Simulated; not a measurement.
Input and command of a plane-wave DFT calculation:

```yaml
crystal:
  lattice:
    - [2.9162452188, 0.0, 0.0]
    - [-1.4581226094, 2.5255424431, 0.0]
    - [0.0, 0.0, 14.2866255017]
  atoms:
    - { symbol: "N", position: [0.0, 0.0, 0.0] }
    - { symbol: V, position: [1.0, 0.0, 0.25] }
    - { symbol: Nb, position: [0.6666666667, 0.3333333333, 0.0833333333] }
    - { symbol: "N", position: [0.3333333333, 0.6666666667, 0.1666666667] }
    - { symbol: V, position: [0.3333333333, 0.6666666667, 0.4166666667] }
    - { symbol: "N", position: [0.6666666667, 0.3333333333, 0.3333333333] }
    - { symbol: "N", position: [0.0, 1.0, 0.5] }
    - { symbol: V, position: [0.0, 0.0, 0.75] }
    - { symbol: V, position: [0.6666666667, 0.3333333333, 0.5833333333] }
    - { symbol: "N", position: [0.3333333333, 0.6666666667, 0.6666666667] }
    - { symbol: V, position: [0.3333333333, 0.6666666667, 0.9166666667] }
    - { symbol: "N", position: [0.6666666667, 0.3333333333, 0.8333333333] }
basis:
  ecutwfc: 420
kpoints:
  mp_grid: { grid: [12, 12, 4] }
hamiltonian:
  xc: pbesol
scf:
  occupations: { method: gaussian, width: 0.1 }
output:
  forces: true
  stress: true
  eigenvalues: true
  populations: true
relax:
  adjacent_minimum: "off"
  f_tol: 0.01
  max_steps: 45
  cell: { stress_tol: 0.05 }
```

```bash
dft run input.yaml --threads 2 --pin off --max-ram 5120MiB --backend cpu --events-out ev --progress --plain --runs-dir out
```

Processor: Intel(R) Xeon(R) 6975P-C (Granite Rapids), 2 threads, on a host shared with other jobs.

Problem. How long does it run, and how much memory does it take?

Solution. About 62 s on 2 threads of Intel(R) Xeon(R) 6975P-C (Granite Rapids), with other jobs on the host, peak memory 0.74 GiB. It solves 66 bands at 69 k points (the mesh reduced by the symmetry that the task leaves, which can be less than the crystal's) with about 2039 plane waves (on the last cell), in 51 SCF iterations over 7 ionic steps.
